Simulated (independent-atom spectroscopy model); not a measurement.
**Simulated characterisation of ErP**

Density 7.49 g/cm³ (from a DFT-relaxed cell); formula mass 198 g/mol; mass fractions Er 84.4 %, P 15.6 %.

**Photoelectron survey.** Peak areas are calculated for a homogeneous solid (computed cross sections, dipole angular factors, TPP-2M paths, tabulated binding energies of the elements, no chemical shifts). The TPP-2M gap parameter is set to 0, which shortens the paths if the solid is an insulator. The tabulated P 2p energy lies about 5 eV above that of elemental phosphorus, near the values of phosphates. Listed are full shells bound by more than 14 eV, with kinetic energy above 150 eV and area above 1 % of the strongest (a doublet is listed only if both partners pass the cuts on binding and kinetic energy, and then whole if its stronger partner passes 1 %); Auger lines and the 2s levels of N, O and F are left out, and shallow levels are bands in real solids.

Conditions: photon energy 1486.7 eV, 54.7° between source and analyser.

```
binding energy (eV)  assignment  relative intensity
               24.7    Er 5p3/2                 4.9
               31.4    Er 5p1/2                 2.4
               50.6       Er 5s                 2.5
              135.3     P 2p3/2                 6.4
              136.2     P 2p1/2                 3.3
              167.6       Er 4d               100.0
              189.3        P 2s                 9.4
              320.2    Er 4p3/2                32.3
              366.2    Er 4p1/2                14.0
              449.8       Er 4s                11.2
```

**Photon attenuation.** Mixture-rule values, computed from tabulated elemental coefficients (Elam et al. 2002): photoabsorption, coherent and incoherent scattering.

| hν (keV) | μ/ρ (cm²/g) | half-value layer (mm) | photo (%) | coherent (%) | incoherent (%) |
| --- | --- | --- | --- | --- | --- |
| 1.6 | 4466 | 0.000207 | 99.8 | 0.2 | 0.0 |
| 5 | 412.6 | 0.00224 | 98.6 | 1.4 | 0.0 |
| 8.048 | 122.3 | 0.00757 | 96.5 | 3.4 | 0.0 |
| 11.9 | 172.7 | 0.00536 | 98.3 | 1.7 | 0.0 |
| 15 | 95.27 | 0.00971 | 97.6 | 2.3 | 0.1 |
| 20 | 44.74 | 0.0207 | 96.3 | 3.5 | 0.2 |
| 50 | 3.987 | 0.232 | 86.6 | 10.6 | 2.7 |
| 59.54 | 11.77 | 0.0786 | 96.3 | 2.7 | 0.9 |
| 356 | 0.1850 | 5.00 | 48.7 | 7.3 | 44.0 |
| 692 | 0.08431 | 11.0 | 21.2 | 4.4 | 74.4 |

**Electron mean free paths.** Calculated: TPP-2M for λ, Dirac partial waves of free atoms for elastic scattering, and the effective attenuation length L = λ(1 − 0.738 ω), ω being the single-scattering albedo. The TPP-2M gap parameter is set to 0, which shortens the paths if the solid is an insulator. Both formulas are extrapolated above 2 keV.

TPP-2M valence count per formula unit: 14; free-electron plasmon energy 20.9 eV.

```tsv
energy (eV)	inelastic λ (nm)	elastic (nm)	transport (nm)	albedo	attenuation length (nm)
300	0.803	0.521	2.28	0.260	0.649
500	1.12	0.686	2.99	0.273	0.894
700	1.42	0.822	3.85	0.269	1.14
1200	2.12	1.11	6.53	0.245	1.73
1620	2.67	1.32	9.10	0.227	2.22
2340	3.57	1.64	14.3	0.200	3.04
3000	4.36	1.90	19.6	0.182	3.77
5000	6.62	2.61	39.3	0.144	5.91
```
